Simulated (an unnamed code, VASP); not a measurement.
One calculation of Cu2O (Cuprite), two programs

```xyz
6
Lattice="4.2600 0.0000 0.0000 0.0000 4.2600 0.0000 0.0000 0.0000 4.2600" Properties=species:S:1:pos:R:3 pbc="T T T"
Cu    3.1950    1.0650    3.1950
Cu    3.1950    3.1950    1.0650
Cu    1.0650    3.1950    3.1950
Cu    1.0650    1.0650    1.0650
O     2.1300    2.1300    2.1300
O     0.0000    0.0000    0.0000
```

Alike in both runs: task single point; functional PBE; k mesh 6 × 6 × 6; occupations gaussian, width 0.014 eV; no spin polarisation.

```csv
,VASP,unnamed code
version,VASP 6.6.1,unnamed code
potentials or method,"VASP PAW PBE potentials, release 64 (Cu, O)",unnamed-code PAW
plane-wave cutoff (eV),520,420
valence electrons in the cell,56,88
```

The unnamed code gave:

- gap on the k mesh at the Fermi level (eV): 0.53
- least direct gap on the mesh (eV): 0.53
- pressure (GPa): 3.2

Which values does VASP return?

gap on the k mesh at the Fermi level (eV): 0.54; least direct gap on the mesh (eV): 0.54; pressure (GPa): 4.0.

With one functional, cell and mesh, what is left measures potentials, basis and numerics. The two sets of potentials don't hold the same shells in valence.

Caveats: the pressure holds a Pulay correction of +0.4 GPa for the finite cutoff (unnamed code). A k mesh can miss the band edges.

Time and hardware:

- unnamed code: 6.3 s of wall time on 2 threads of an Intel Xeon at 2.5 GHz (Skylake/Cascade Lake), started by `dft run input.yaml --threads 2 --pin off --max-ram 5632MiB --backend cpu --events-out ev --progress --plain --runs-dir out`.

Each time is that of a single run on a shared host, so it is rough. A run may also have computed things that aren't shown. The unnamed code was a development build.
